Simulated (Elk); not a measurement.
## ZnO: largest V_zz against volume scale

All-electron APW+lo DFT of a crystal at fixed atoms, scaled to volume_scale times the given cell; pressure positive in compression, energy less spherical unpolarised free atoms, largest_vzz the field gradient of largest size among the nuclei. The results are calculated, by Elk 11.2.3 patched.

The cell before it is scaled or strained (space group P6_3mc, No. 186):
```
CELL_PARAMETERS angstrom
3.24940 0.00000 0.00000
-1.62470 2.81410 0.00000
0.00000 0.00000 5.20380
ATOMIC_POSITIONS crystal
Zn 0.33333 0.66667 0.00000
Zn 0.66667 0.33333 0.50000
O 0.33333 0.66667 0.38210
O 0.66667 0.33333 0.88210
```

Settings of every row: method all-electron APW+lo; functional PBE; relativity scalar; k mesh 10x10x6; filling fermi-dirac; smearing width 0.0136 eV; radius times cutoff 8; density cutoff 16 1/bohr; wave l max 10; potential l max 7; inner l max 3; radial mesh scale 2; empty states per atom 8; radial step 4; loop limit 120; point nuclei yes; added local orbitals none.

Atom:
| element | start moment (sign of the seed field) | sphere radius (Å) |
| --- | --- | --- |
| Zn | 0 | 1.0319 |
| Zn | 0 | 1.0319 |
| O | 0 | 0.7726 |
| O | 0 | 0.7726 |

| row | volume scale | V (Å³/atom) | largest V_zz (1e21 V/m^2) |
| --- | --- | --- | --- |
| 1 | 0.94 | 11.182 | 0.799 |
| 2 | 0.96 | 11.42 | 0.778 |
| 3 | 0.98 | 11.658 | 0.758 |
| 4 | 0.99 | 11.777 | 0.748 |
| 5 | 1 | 11.896 | ? |
| 6 | 1.01 | 12.015 | 0.729 |
| 7 | 1.02 | 12.134 | 0.72 |
| 8 | 1.04 | 12.372 | 0.702 |
| 9 | 1.06 | 12.61 | 0.685 |

Question: what largest V_zz should row 5 give?

Worked fit of largest V_zz. Take t = volume scale − 1. The shown rows have t = -0.06, -0.04, -0.02, -0.01, 0.01, 0.02, 0.04, 0.06. Least squares give largest V_zz = 0.7385 − 0.95 × t + 0.97 × t² 1e21 V/m^2; a straight line predicts inner rows, each left out in turn, worse (root mean square 0.0011 against 0.00012 1e21 V/m^2). All shown rows lie on it to the printed digit. The withheld row has t = 0, so the fit gives 0.7385 − 0.95 × (0) + 0.97 × (0)² = 0.739 1e21 V/m^2.

The calculation gave 0.738 1e21 V/m^2. The fit lies 0.001 1e21 V/m^2 (0.88 % of the column's range) above it, one unit of the last digit.

Time and hardware: 9 timed runs behind this (inputs of 4 atoms) took 5.2 to 22 min of wall time each (median 18 min), on one thread of Arm Neoverse N1 or Intel Xeon 6975P-C (Granite Rapids). Launch command: `OMP_NUM_THREADS=1 elk`. The hosts were shared, so the times are rough.
